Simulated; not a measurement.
Runs of the program on Pd. It takes space group P6_3/mmc (No. 194, hexagonal). Conventional cell: a = 2.763 Å, b = 2.763 Å, c = 9.118 Å, α = 90.00°, β = 90.00°, γ = 120.00°. Pd (site symmetry -6m2) is surrounded by 12 Pd at 2.76 to 2.78 Å. Around Pd (site symmetry -3m) lie 12 Pd at 2.76 to 2.78 Å. This isn't the form of Pd at room conditions, which is fcc.

```csv
task,level,cutoff (eV),basis error allowed,pressure (GPa)
band structure,PBEsol,245,0.002 eV/atom,-6.0
band structure,r2SCAN,245,0.002 eV/atom,(a)
single point,PBEsol,264,0.001 eV/atom,-6.0
band structure,LDA,245,0.002 eV/atom,-11.6
```

Alike in all rows: potentials or basis all-electron LAPW, scalar-relativistic; no spin polarisation; cell as given; k mesh 11 × 11 × 3; smearing fermi-dirac 0.05 eV.

Problem. Fill in the values left out.

Solution. (a) -1.1.

Not every run made on this cell is shown here.

Cost: 4 timed runs behind this (inputs of 4 atoms) took 25 to 40 s of wall time each, on 2 threads of AMD EPYC 7R43 (Zen 3) or Arm Neoverse V2. The hosts were shared, so the times are rough. The program was a development build.
